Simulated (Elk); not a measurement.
# Bands of Mn

```xyz
1
Lattice="0.0000 1.9315 1.9315 1.9315 0.0000 1.9315 1.9315 1.9315 0.0000" Properties=species:S:1:pos:R:3 pbc="T T T"
Mn    0.0000    0.0000    0.0000
```

The cell comes from COD entry 9008590, which wasn't checked; take it as a given geometry. It was measured hot, at 1373 K.

Runs of this kind can end on a higher state of the open shell or of the magnetic order, so this needn't be the ground state of the method.

Level of theory: DFT, PBE, all-electron APW+lo, Dirac cores, scalar-relativistic bands in Elk 11.2.3 with local patches.

Settings: a Γ-centred 13×13×13 k mesh, Fermi–Dirac smearing of 0.0816 eV, R·Kmax = 8 on the mean sphere radius, lmax = 10, spin-polarised from start moments Mn up, ending with a cell moment of 2.66 μB; no run of a second program bears this one out, and levels, gaps and moments can depend on Elk's basis and start.

Points in fractions of the reciprocal vectors of this cell: Γ (0, 0, 0), X (0.5, 0, 0.5), U (0.625, 0.25, 0.625), K (0.375, 0.375, 0.75), L (0.5, 0.5, 0.5), W (0.5, 0.25, 0.75). The path joins them by straight lines in the order Γ–X–U–K–Γ–L–W–X; legs that retrace an earlier one aren't tabulated. Energies are in eV from the Fermi level.

(1) Metal or insulator at this level of theory?

(2) Tabulate bands 2 to 9 of the spin-down channel, counted from the lowest band of the run, along the path.

## Answers

(1) No gap opens: metallic or semimetallic.

(2) 
| k (1/Å) | point | band 2 | band 3 | band 4 | band 5 | band 6 | band 7 | band 8 | band 9 |
| --- | --- | --- | --- | --- | --- | --- | --- | --- | --- |
| 0.00 | Γ | -46.01 | -46.01 | -46.01 | -6.98 | 0.51 | 0.51 | 0.52 | 2.08 |
| 0.23 |  | -46.02 | -46.01 | -46.01 | -6.75 | 0.39 | 0.59 | 0.59 | 1.96 |
| 0.46 |  | -46.06 | -46.03 | -46.03 | -6.09 | 0.05 | 0.83 | 0.83 | 1.64 |
| 0.70 |  | -46.12 | -46.05 | -46.05 | -5.06 | -0.40 | 1.20 | 1.20 | 1.23 |
| 0.93 |  | -46.19 | -46.08 | -46.08 | -3.84 | -0.87 | 0.94 | 1.69 | 1.69 |
| 1.16 |  | -46.24 | -46.10 | -46.10 | -2.82 | -1.27 | 1.15 | 2.21 | 2.21 |
| 1.39 |  | -46.28 | -46.11 | -46.11 | -2.36 | -1.53 | 2.05 | 2.63 | 2.63 |
| 1.63 | X | -46.30 | -46.12 | -46.12 | -2.28 | -1.62 | 2.68 | 2.80 | 2.80 |
| 1.82 |  | -46.29 | -46.13 | -46.12 | -2.18 | -1.57 | 1.77 | 2.77 | 2.79 |
| 2.01 |  | -46.27 | -46.15 | -46.11 | -1.90 | -1.43 | 0.97 | 2.52 | 2.67 |
| 2.20 | U | -46.25 | -46.18 | -46.10 | -1.49 | -1.29 | 0.33 | 2.17 | 2.50 |
| 2.40 |  | -46.24 | -46.19 | -46.10 | -1.32 | -1.20 | 0.05 | 1.99 | 2.54 |
| 2.60 |  | -46.23 | -46.19 | -46.10 | -1.20 | -0.98 | -0.32 | 1.82 | 2.60 |
| 2.80 |  | -46.23 | -46.19 | -46.10 | -1.20 | -0.98 | -0.32 | 1.82 | 2.60 |
| 3.00 |  | -46.24 | -46.19 | -46.10 | -1.32 | -1.20 | 0.05 | 1.99 | 2.53 |
| 3.20 | K | -46.25 | -46.18 | -46.10 | -1.49 | -1.29 | 0.33 | 2.17 | 2.50 |
| 3.41 |  | -46.22 | -46.21 | -46.08 | -1.35 | -0.93 | -0.17 | 1.81 | 2.25 |
| 3.63 |  | -46.23 | -46.17 | -46.06 | -1.91 | -0.44 | -0.36 | 1.56 | 1.94 |
| 3.84 |  | -46.22 | -46.12 | -46.04 | -2.94 | -0.49 | 0.16 | 1.45 | 1.60 |
| 4.06 |  | -46.18 | -46.08 | -46.03 | -4.16 | -0.36 | 0.56 | 1.26 | 1.49 |
| 4.28 |  | -46.13 | -46.05 | -46.02 | -5.31 | -0.11 | 0.75 | 0.96 | 1.64 |
| 4.49 |  | -46.07 | -46.03 | -46.01 | -6.21 | 0.19 | 0.71 | 0.72 | 1.84 |
| 4.71 |  | -46.02 | -46.01 | -46.01 | -6.78 | 0.42 | 0.56 | 0.57 | 2.01 |
| 4.92 | Γ | -46.01 | -46.01 | -46.01 | -6.98 | 0.51 | 0.51 | 0.52 | 2.08 |
| 5.16 |  | -46.03 | -46.01 | -46.01 | -6.75 | 0.41 | 0.57 | 0.58 | 2.04 |
| 5.39 |  | -46.08 | -46.02 | -46.02 | -6.08 | 0.16 | 0.72 | 0.72 | 1.99 |
| 5.63 |  | -46.16 | -46.03 | -46.03 | -5.04 | -0.12 | 0.79 | 0.79 | 2.07 |
| 5.86 |  | -46.24 | -46.04 | -46.04 | -3.86 | -0.25 | 0.73 | 0.73 | 2.34 |
| 6.10 |  | -46.29 | -46.05 | -46.05 | -2.94 | -0.01 | 0.63 | 0.63 | 2.62 |
| 6.33 | L | -46.31 | -46.05 | -46.05 | -2.64 | 0.29 | 0.58 | 0.58 | 2.73 |
| 6.52 |  | -46.31 | -46.06 | -46.05 | -2.51 | 0.05 | 0.54 | 0.67 | 2.71 |
| 6.71 |  | -46.29 | -46.09 | -46.06 | -2.17 | -0.38 | 0.33 | 0.92 | 2.66 |
| 6.91 |  | -46.27 | -46.13 | -46.07 | -1.68 | -0.78 | 0.03 | 1.29 | 2.59 |
| 7.10 |  | -46.25 | -46.17 | -46.09 | -1.16 | -1.08 | -0.27 | 1.67 | 2.56 |
| 7.29 |  | -46.22 | -46.20 | -46.11 | -1.26 | -0.74 | -0.49 | 1.84 | 2.69 |
| 7.48 | W | -46.21 | -46.21 | -46.12 | -1.32 | -0.58 | -0.58 | 1.84 | 2.80 |
| 7.68 |  | -46.24 | -46.17 | -46.12 | -1.50 | -1.04 | 0.04 | 2.04 | 2.80 |
| 7.89 |  | -46.27 | -46.14 | -46.12 | -1.87 | -1.37 | 0.79 | 2.45 | 2.80 |
| 8.09 |  | -46.29 | -46.13 | -46.12 | -2.17 | -1.56 | 1.70 | 2.78 | 2.80 |
| 8.29 | X | -46.30 | -46.12 | -46.12 | -2.28 | -1.62 | 2.68 | 2.80 | 2.80 |

Cost: the Elk run behind this took 2.5 min of wall time on one thread (processor not recorded).
